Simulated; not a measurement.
**An input for Bi**

System: Bi, a measured crystal structure (space group R-3m); the cell holds 2 atoms. Source: COD entry 9009657; it may be a high-temperature, high-pressure or metastable form.

All numbers below come from DFT, r2SCAN, PAW, plane waves, scalar-relativistic in a development build ahead of 0.2.0.

```yaml
crystal:
  lattice:
    - [2.26749887, 1.30914108, 3.938]
    - [-2.26749887, 1.30914108, 3.938]
    - [0.0, -2.61828217, 3.938]
  atoms:
    - { symbol: Bi, position: [0.234, 0.234, 0.234] }
    - { symbol: Bi, position: [0.766, 0.766, 0.766] }
hamiltonian:
  xc: r2scan
  pseudopotentials: { kind: paw }
basis:
  ecutwfc: 500
kpoints:
  mp_grid: { grid: [8, 8, 8] }
scf:
  occupations: { method: fermi_dirac, width: 0.05 }
  lower_state_search: "off"
  n_extra_bands: 0
  max_iter: 80
output:
  forces: true
  stress: true
```

Launched as:
```sh
dft run input.yaml --threads 2 --pin off --max-ram 5120MiB --backend cpu --events-out ev --progress --plain --runs-dir out
```

Machine: 2 threads of Arm Neoverse V2 (shared host).

Q: Does the program run this input?

A: No, it refuses it: inconsistent input (scf.n_extra_bands, scf.occupations.method): n_bands = 15 leaves no empty band above the 15 bands per channel that the deck's 30 electrons occupy, and the occupations search for the Fermi level (a smearing at a finite width, or tetrahedra): a level found among occupied bands alone can fill a metal as an insulator [...]

Q: What has to change?

A: The setting at fault is “0 bands beyond the filled ones”: with Fermi–Dirac smearing of 0.05 eV and the automatic number of bands the same cell converges in 6 iterations, with no gap on the k-mesh. Changes that cure it: 12 bands beyond the filled ones (6 iterations).
